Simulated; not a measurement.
**Na₂PdF₆ — electric field gradients**

The cell is a Materials Project structure (computed, not necessarily an observed phase), taken as it stands.

Space group P321 (No. 150); a = 9.1836, c = 5.0919 Å, γ = 120.00°.

```csv
site,Wyckoff,site symmetry,x,y,z
Na1,3f,.2.,0.2975,0.0000,0.5000
Na4,3e,.2.,0.6313,0.0000,0.0000
Pd7,2d,3..,0.3333,0.6667,0.4937
Pd9,1a,32.,0.0000,0.0000,0.0000
F10,6g,1,0.4680,0.2484,0.2928
F16,6g,1,0.1073,0.2005,0.2093
F22,6g,1,0.1359,0.5480,0.2795
```

One atom of each set is listed.

Level of theory: DFT, PBE, plane waves and PAW, scalar-relativistic, 420 eV cutoff, Γ-centred 3×3×5 k-points, Fermi–Dirac smearing 0.02 eV.

Conventions: |V_zz| ≥ |V_yy| ≥ |V_xx|, η = (V_xx − V_yy)/V_zz, C_Q = eQV_zz/h.

²³Na: I = 3/2, Q = 104.0 mb; ¹⁰⁵Pd: I = 5/2, Q = 660.0 mb. Quadrupole moments are those of Pyykkö's year-2017 table.

(1) Which values are expected at the nuclei?

## Answers

(1) 

| site | atoms | first shell | V_zz (10²¹ V/m²) | η | C_Q (MHz) |
| --- | --- | --- | --- | --- | --- |
| Na1 | 3 | 6 F at 2.20–2.29 Å | 0.30 | 0.84 | 0.760 |
| Na4 | 3 | 6 F at 2.26–2.36 Å | -0.19 | 0.74 | -0.490 |
| Pd7 | 2 | 6 F at 1.92 Å | -0.61 | 0.00 | -9.79 |
| Pd9 | 1 | 6 F at 1.92 Å | -1.05 | 0.00 | -16.8 |
| F10 | 6 | 1 Pd at 1.92 Å, 2 Na at 2.28–2.30 Å | 21.7 | 0.10 | – |
| F16 | 6 | 1 Pd at 1.92 Å, 2 Na at 2.20–2.36 Å | 21.5 | 0.10 | – |
| F22 | 6 | 1 Pd at 1.92 Å, 2 Na at 2.26–2.29 Å | 21.8 | 0.11 | – |

An axis of threefold or higher order runs through Pd7 and Pd9, so V_zz lies along it and η is zero. At F10, F16 and F22 V_zz points along its shortest bond, to Pd (within 2°) in each case.

F has no stable isotope with a ground-state quadrupole moment in the table, so no C_Q is given.

Without spin–orbit coupling (the program notes it for Pd) the gradients can shift by some per cent, and by up to a factor of two, as the program warns. With these PAW files V_zz is typically within 2 to 3 % of all-electron values, but misses above 10 % occur on Pd.

The run took 61 s of wall time (2 min of CPU time) and 1.1 GiB at its peak, on 2 threads of Arm Neoverse V1 (aarch64; 28 cores open to the job, memory cap 5.0 GiB, no GPU), a shared host with a load of 0.9 a core.
